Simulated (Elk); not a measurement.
## Density of states of GdAl

```cif
data_structure
_symmetry_space_group_name_H-M 'Pm-3m'
_symmetry_Int_Tables_number 221
_cell_length_a 3.6280
_cell_length_b 3.6280
_cell_length_c 3.6280
_cell_angle_alpha 90.000
_cell_angle_beta 90.000
_cell_angle_gamma 90.000
_cell_volume 47.75
loop_
_atom_site_label
_atom_site_type_symbol
_atom_site_symmetry_multiplicity
_atom_site_Wyckoff_symbol
_atom_site_fract_x
_atom_site_fract_y
_atom_site_fract_z
_atom_site_occupancy
Gd1 Gd 1 a 0.00000 0.00000 0.00000 1
Al1 Al 1 b 0.50000 0.50000 0.50000 1
```

The runs use the primitive cell with vectors (3.628, 0.000, 0.000), (0.000, 3.628, 0.000), (0.000, 0.000, 3.628) Å, to which the k mesh refers.

Structure from Materials Project entry mp-12753 (possibly hypothetical), not relaxed further.

Where the f shell is localised, expect the real compound to differ from this run without U.

Runs of this kind can end on a higher state of the open shell or of the magnetic order, so this needn't be the ground state of the method.

No spin–orbit coupling, which matters for the heavy atoms here.

Computed with DFT, PBE, all-electron APW+lo, Dirac cores, scalar-relativistic bands (Elk 11.2.3 with local patches).

Settings: a Γ-centred 8×8×8 k mesh, Fermi–Dirac smearing of 0.0544 eV, R·Kmax = 8 on the mean sphere radius, lmax = 10, spin-polarised from start moments Gd1 up, ending with a cell moment of 7.03 μB; Elk's stock basis has no local orbital for empty d or f shells, so empty levels can lie too high; no run of a second program bears this one out, and levels, gaps and moments can depend on Elk's basis and start.

States per eV and cell, averaged over 0.4 eV, from -7.4 to 6.6 eV, with energies (bin centres) from the Fermi level; empty bins are left out. The partial columns, the largest 5 alone, are parts inside the muffin-tin spheres by angular momentum, or the part between the spheres (interstitial), summed over atoms of an element and both spins.

```csv
E (eV),spin-up,spin-down,Gd f,interstitial,Gd d,Al p,Al s
-7.4,0.04,0.01,0.00,0.03,0.00,0.00,0.01
-7.0,0.09,0.06,0.00,0.09,0.00,0.00,0.04
-6.6,0.13,0.11,0.00,0.15,0.00,0.00,0.06
-6.2,0.18,0.15,0.00,0.20,0.00,0.00,0.08
-5.8,0.25,0.20,0.01,0.27,0.01,0.01,0.12
-5.4,0.44,0.30,0.04,0.41,0.02,0.01,0.20
-5.0,0.92,0.59,0.25,0.71,0.08,0.01,0.39
-4.7,11.81,0.72,11.25,0.74,0.10,0.02,0.35
-4.3,6.69,0.28,6.35,0.36,0.06,0.02,0.16
-3.9,0.17,0.11,0.05,0.13,0.03,0.01,0.06
-3.5,0.13,0.07,0.01,0.11,0.02,0.02,0.02
-3.1,0.17,0.10,0.00,0.17,0.02,0.03,0.01
-2.7,0.32,0.19,0.01,0.31,0.05,0.06,0.01
-2.3,0.76,0.42,0.02,0.71,0.17,0.15,0.02
-2.0,0.91,0.93,0.03,1.10,0.29,0.25,0.02
-1.6,0.60,0.85,0.04,0.85,0.25,0.20,0.02
-1.2,0.69,0.64,0.05,0.75,0.26,0.17,0.01
-0.8,0.92,0.76,0.10,0.92,0.36,0.20,0.01
-0.4,0.57,0.83,0.18,0.68,0.33,0.13,0.01
0.0,0.30,1.06,0.56,0.44,0.23,0.07,0.02
0.4,0.77,9.49,8.75,0.82,0.44,0.11,0.03
0.7,1.31,8.01,7.39,0.96,0.69,0.14,0.03
1.1,1.04,0.60,0.19,0.66,0.58,0.13,0.02
1.5,1.09,1.57,0.29,1.08,0.92,0.20,0.04
1.9,0.80,1.30,0.17,0.87,0.74,0.18,0.04
2.3,1.05,1.08,0.10,0.88,0.86,0.13,0.03
2.7,0.73,0.63,0.06,0.55,0.57,0.07,0.02
3.1,0.60,0.87,0.04,0.59,0.67,0.04,0.02
3.4,0.54,0.82,0.03,0.54,0.61,0.04,0.03
3.8,0.42,0.69,0.04,0.44,0.45,0.06,0.04
4.2,0.43,0.58,0.03,0.39,0.40,0.07,0.06
4.6,0.62,0.40,0.03,0.34,0.47,0.07,0.07
5.0,0.79,0.45,0.03,0.38,0.61,0.09,0.08
5.4,0.74,0.54,0.04,0.40,0.60,0.09,0.08
5.8,1.10,0.77,0.05,0.57,0.91,0.13,0.11
6.1,0.91,0.65,0.04,0.52,0.71,0.11,0.07
6.5,0.67,0.89,0.05,0.55,0.65,0.13,0.06
```

(1) Which of the resolved shells contributes most within 0.3 eV of the Fermi level?

(2) Where is the centre of the filled Gd f states between -15 eV and the top of the filled states?

Results:

(1) Gd f, with 74 % of all states there; Gd d follows with 7 %.

(2) -4.43 eV from the Fermi level.

The Elk run behind this (2 atoms in its input) took 3 min (wall time) on one thread (processor not recorded).
